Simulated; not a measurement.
YbNi2:

```
CELL_PARAMETERS angstrom
0.00000 3.54950 3.54950
3.54950 0.00000 3.54950
3.54950 3.54950 0.00000
ATOMIC_POSITIONS crystal
Yb 0.75000 0.75000 0.75000
Yb 0.50000 0.50000 0.50000
Ni 0.12500 0.62500 0.12500
Ni 0.12500 0.12500 0.62500
Ni 0.62500 0.12500 0.12500
Ni 0.12500 0.12500 0.12500
```

Alike in all runs: program unnamed; functional PBE; potentials or basis built-in PAW; cutoff 420 eV (not typed: the program's choice for these potentials); k mesh 6 × 6 × 6; occupations fermi-dirac, width 0.05 eV.

The same cell was started in several ways:

| start | free energy over the lowest (meV/atom) | net moment (μB) | site or absolute moments (μB) | gap |
| --- | --- | --- | --- | --- |
| collinear spin, ferromagnetic start of up to 1.5 μB; fixed moment 9 | 933.7 | 9.00 | Yb +1.06; Ni +1.32 | - |
| collinear spin, ferromagnetic start of up to 2 μB; fixed moment 12 | 1710.4 | 12.00 | Yb +1.58; Ni +1.59 | - |
| collinear spin, ferromagnetic start of up to 0.5 μB; fixed moment 3 | 66.9 | 3.00 | Yb +0.41; Ni +0.50 | - |
| collinear spin, program default start; fixed moment 0 | 0.0 | 0.00 | - | - |
| collinear spin, ferromagnetic start of up to 0.25 μB; fixed moment 1.5 | 4.5 | 1.50 | Yb +0.24; Ni +0.27 | - |
| collinear spin, ferromagnetic start of up to 0.75 μB; fixed moment 4.5 | 205.5 | 4.50 | Yb +0.56; Ni +0.72 | - |
| collinear spin, ferromagnetic start of up to 1.25 μB; fixed moment 7.5 | 630.7 | 7.50 | Yb +0.87; Ni +1.14 | - |
| collinear spin, ferromagnetic start of up to 1 μB; fixed moment 6 | 390.0 | 6.00 | Yb +0.69; Ni +0.96 | - |

All polarised runs hold their moment fixed, so the table maps the energy against it. A still lower state may exist.

Caveats: spin-orbit coupling is left out, which moves the levels of the heavy elements; the total moment is fixed, so each spin has its own Fermi level; without U or exact exchange the f levels are misplaced, which can close gaps and shift moments and volumes.

Timing: 8 timed runs behind this (PBE single point; inputs of 6 atoms) took 10 to 26 s of wall time each (median 20 s), on 2 threads of Arm Neoverse V1. Launch command: `dft run input.yaml --threads 2 --pin off --max-ram 5632MiB --backend cpu --events-out ev --progress --plain --runs-dir out`. The hosts were shared, so the times are rough. The program was a development build.
